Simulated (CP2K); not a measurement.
Crystal: CoO.

```
CELL_PARAMETERS angstrom
3.16379 0.00000 0.00000
1.54099 2.76314 0.00000
1.54099 0.90503 2.61072
ATOMIC_POSITIONS crystal
Co 0.99898 0.99898 0.99898
O 0.75102 0.75102 0.75102
```

Measurements of this composition are mostly on another form, of space group No. 225.

Base run:

```yaml
Program: CP2K 2026.2
Functional: RPBE
Potentials_or_basis: POTENTIAL_UZH Co GTH-PBE-q17, O GTH-PBE-q6; TZVP-MOLOPT-PBE-GTH basis
Density_cutoff: 17007 eV
k_mesh: 10 × 10 × 10
Occupations: fermi-dirac, width 0.05 eV
Spin: collinear spin, ferromagnetic start
Starting_moments: "[2.0, 0.0] μB"
```

Its results: pressure 8.2 GPa; site moments Co +2.58; O +0.31 μB; largest force 0.341 eV/Å.

Question: The run is repeated on the same cell with these changes: functional from RPBE to PBEsol. What comes out?

Answer: Pressure -4.9 GPa; site moments Co +2.58; O +0.36 μB; largest force 0.279 eV/Å.

PBEsol binds more tightly than RPBE, so the same cell stands under less pressure.

Caveats: the potentials were made for another functional, which shifts forces and pressure; the basis of atomic orbitals isn't converged, which shifts pressures, moduli and gaps; a cell with one magnetic atom can't hold antiferromagnetic order, which such compounds often take.

Run times: of two timed runs behind this (inputs of 2 atoms), the shorter took 2.8 min of wall time and the longer 8.1 min, on one thread of Arm Neoverse V1. Launch command: `OMP_NUM_THREADS=1 cp2k.psmp -i coo_charges.inp -o coo_charges.out`. The hosts were shared with other jobs, which can slow a run.
